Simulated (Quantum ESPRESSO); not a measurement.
## AgI under changes of volume

One of the cells (33.902 Å³/atom); the others are scaled copies at fixed shape and fractional positions:

```
I Ag
1.0
     0.00000    3.23650    3.23650
     3.23650    0.00000    3.23650
     3.23650    3.23650    0.00000
I Ag
1 1
Cartesian
  4.8548 4.8548 4.8548
  0.0000 0.0000 0.0000
```

Measurements of this composition are mostly on another form, of space group No. 229.

| Item | Value |
| --- | --- |
| Program | Quantum ESPRESSO 7.5 |
| Functional | PBE |
| Dispersion | D3(BJ) |
| Potentials or basis | PseudoDojo 0.4.1 SR PBE standard |
| Cutoff | 1116 eV |
| Density cutoff | 4463 eV |
| k mesh | 7 × 7 × 7 |
| Occupations | fermi-dirac, width 0.05 eV |
| Spin | no spin polarisation |

```csv
volume (Å³/atom),energy over the lowest point (meV/atom),pressure (GPa)
31.868,24.82,3.1
32.546,13.34,2.2
33.224,5.68,1.3
33.902,1.37,0.6
34.580,0.00,-0.1
35.258,1.24,-0.6
35.936,?,?
```

Question: What does the run at 35.936 Å³/atom give?

Answer: Energy over the lowest point 4.78 meV/atom; pressure -1.1 GPa.

Worked out: A Birch-Murnaghan fit of order 3 (a polynomial in V^(-2/3)) to the other rows has its minimum at 34.58 Å³/atom with B0 = V·E''(V) = 31 GPa and B' = 5.5. It gives 4.75 meV/atom at 35.936 Å³/atom, against the run's 4.78, and -dE/dV = -1.1 GPa, against -1.1.

Energies are extrapolated to zero smearing.

Cost: 7 timed runs behind this (PBE+D3(BJ) single point; inputs of 2 atoms) took 45 to 60 s of wall time each (median 46 s), on one thread of Arm Neoverse V1. Launch command: `OMP_NUM_THREADS=1 pw.x -in pw.in > pw.out`. The hosts were shared with other jobs, which can slow a run.
